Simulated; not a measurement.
This script for the program, Python API starts 5 runs on LuCuS2, space group P3m1. What input does the engine get in each?

`lucus2.py`
```python
# -*- coding: utf-8 -*-
"""DFT+U scan for LuCuS2."""

import warnings

import dft as az
import numpy as np


def count_gap(report):
    # lowest empty less highest filled band, counting bands; zero where they overlap
    return max(report.get("gap_by_band_count_ev") or 0.0, 0.0)

warnings.simplefilter("ignore", az.DeckWarning)

xtal = (
    az.Lattice.of([3.829952, 0.0, 0.0], [-1.914976, 3.316836, 0.0], [0.0, 0.0, 6.065806])
    .atom("Lu", [1 / 3, 2 / 3, 0.002866])
    .atom("Cu", [2 / 3, 1 / 3, 0.397677])
    .atom("S", [2 / 3, 1 / 3, 0.77343])
    .atom("S", [0.0, 0.0, 0.269028])
)

job = xtal.calculation().functional("lda").kpoints(6, 6, 4).basis(420).occupations("Fixed").band_table()
rows = []
for u in [0.0, 1.5, 3.0, 4.5, 6.0]:
    report = job.hubbard("Cu", "d", u_eff=u).run().report
    shell = report["hubbard"]["n_scf"]
    rows.append((u, count_gap(report), sum(shell) / len(shell), report["n_iterations"]))
print("      U_eff eV  gap by band count eV  Cu d occupation (projector)      iterations")
for row in rows:
    print(f"{str(row[0]):>14s}  {row[1]:20.3f}  {row[2]:27.4f}  {row[3]:14d}")
print("eigenvalues of the first occupation matrix at the last U, by spin:")
for channel in report["hubbard"]["n_eig"][0]:
    print("  ", " ".join(f"{n:.3f}" for n in channel))
```

Run 1:
```yaml
crystal:
  lattice:
    - [3.829952, 0.0, 0.0]
    - [-1.914976, 3.316836, 0.0]
    - [0.0, 0.0, 6.065806]
  atoms:
    - { symbol: Lu, position: [0.3333333333333333, 0.6666666666666666, 0.002866] }
    - { symbol: Cu, position: [0.6666666666666666, 0.3333333333333333, 0.397677] }
    - { symbol: S, position: [0.6666666666666666, 0.3333333333333333, 0.77343] }
    - { symbol: S, position: [0.0, 0.0, 0.269028] }
basis:
  ecutwfc: 420.0
kpoints:
  mp_grid:
    grid: [6, 6, 4]
hamiltonian:
  xc: lda
  hubbard:
    - { species: Cu, l: d, u_eff: 0.0 }
scf:
  occupations:
    method: fixed
output:
  eigenvalues: true
```

Run 2, against run 1:
```diff
-    - { species: Cu, l: d, u_eff: 0.0 }
+    - { species: Cu, l: d, u_eff: 1.5 }
```

Run 3, against run 1:
```diff
-    - { species: Cu, l: d, u_eff: 0.0 }
+    - { species: Cu, l: d, u_eff: 3.0 }
```

Run 4, against run 1:
```diff
-    - { species: Cu, l: d, u_eff: 0.0 }
+    - { species: Cu, l: d, u_eff: 4.5 }
```

Run 5, against run 1:
```diff
-    - { species: Cu, l: d, u_eff: 0.0 }
+    - { species: Cu, l: d, u_eff: 6.0 }
```

```console
$ python lucus2.py
RunWarning: iter 1: σ=0 fill of 28 bands saw a band overlap (occupied 12.6118 eV > unoccupied 12.4404 eV) — on an unconverged iterate often a transient of an unconverged empty band; one that stands [...]
      U_eff eV  gap by band count eV  Cu d occupation (projector)      iterations
           0.0                 1.246                       9.7710              14
           1.5                 1.378                       9.7982              13
           3.0                 1.493                       9.8217              13
           4.5                 1.589                       9.8418              12
           6.0                 1.669                       9.8590              12
eigenvalues of the first occupation matrix at the last U, by spin:
   0.977 0.985 0.985 0.991 0.991
```
(Warnings from the package without file and line, shortened, repeats left out.)

From U = 0 to 6 eV the gap on the mesh goes from 1.25 eV to 1.67 eV.

The run is spin-unpolarised. Semilocal gaps usually lie well under measured ones. Under fixed occupations the level called the Fermi level is the highest filled one on the SCF mesh; off the mesh a filled band can lie a little above it. A Hubbard U without spin forces both spins into the same orbitals, which can open a gap or pick a state that a spin-polarised run wouldn't. The structure comes from a database of computed cells and needn't be a stable or known phase. Gaps and levels are Kohn-Sham values on a finite set of k-points, without spin-orbit coupling. Shell occupations and the effect of U depend on the projectors; a run with no .spin step is spin-unpolarised, and each U may end in a state that isn't the lowest. The script silences the warnings on its input, which a real study should read. The whole script took 62 s on 1 thread of Arm Neoverse V1, with other jobs on the host, peak memory 0.45 GiB.
